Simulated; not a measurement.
TaNi3:

```xyz
4
Lattice="-1.8135 1.8135 3.7275 1.8135 -1.8135 3.7275 1.8135 1.8135 -3.7275" Properties=species:S:1:pos:R:3 pbc="T T T"
Ta    0.0000    0.0000    0.0000
Ni    0.0000    0.0000    3.7275
Ni    1.8135    0.0000    1.8638
Ni    0.0000    1.8135    1.8638
```

Base run:

```yaml
Program: an electronic-structure code
Functional: LDA
Potentials_or_basis: all-electron LAPW, scalar-relativistic
Cutoff: 293 eV
Density_cutoff: 1171 eV
Basis_error_allowed: 0.002 eV/atom
k_mesh: 10 × 10 × 10
Occupations: fermi-dirac, width 0.05 eV
Spin: collinear spin, ferromagnetic start
Starting_moments: "[0.0, 1.0, 1.0, 1.0] μB"
```

Its results: pressure -13.6 GPa; net moment 0.00 μB per cell.

Problem. After a change of settings the same cell gave: pressure -4.8 GPa; net moment 0.00 μB per cell. Which change was it?
A. functional from LDA to r2SCAN
B. functional from LDA to PBEsol; basis error allowed from 0.002 eV/atom to 0.001 eV/atom
C. functional from LDA to PBEsol
D. functional from LDA to PBEsol; potentials or basis from all-electron LAPW, scalar-relativistic to all-electron LAPW, non-relativistic

Solution. A.

Not every run made on this cell is shown here.

Timing: 7 timed runs behind this (inputs of 4 atoms) took 84 s to 3.9 min of wall time each (median 2.1 min), on 4 threads of various Arm Neoverse and Intel Xeon processors. For example: PBEsol single point, 84 s; PBEsol band structure (4 runs), 87 s to 3.9 min each. Each time covers all that its run computed. The hosts were shared with other jobs. The program was a development build.
